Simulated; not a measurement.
CuAu: the effect of functional

The system is CuAu.

```
CELL_PARAMETERS angstrom
1.41360 0.81614 4.16929
-1.41360 0.81614 4.16929
0.00000 -1.63228 4.16929
ATOMIC_POSITIONS crystal
Au 0.00000 0.00000 0.00000
Cu 0.50000 0.50000 0.50000
```

The cell comes from a database or a generator and needn't be the stable form of this composition.

The cell isn't the ideal one: volume scaled by 0.94.

Alike in all runs:

```yaml
Program: an electronic-structure code
Task: single point
Potentials_or_basis: all-electron LAPW, scalar-relativistic
Cutoff: 287 eV (chosen from the basis error)
Basis_error_allowed: 0.001 eV/atom
k_mesh: 11 × 11 × 11
Occupations: fermi-dirac, width 0.05 eV
Spin: no spin polarisation
```

```tsv
functional	pressure (GPa)
LDA	-4.4
PBEsol	0.8
r2SCAN	?
```

Task: What does the run with functional r2SCAN give?

Result: Pressure 4.6 GPa.

Time and hardware: 3 timed runs behind this (inputs of 2 atoms) took 63 to 79 s of wall time each, on one thread of Intel Xeon at 2.7 GHz. The hosts were shared, so the times are rough. The program was a development build.
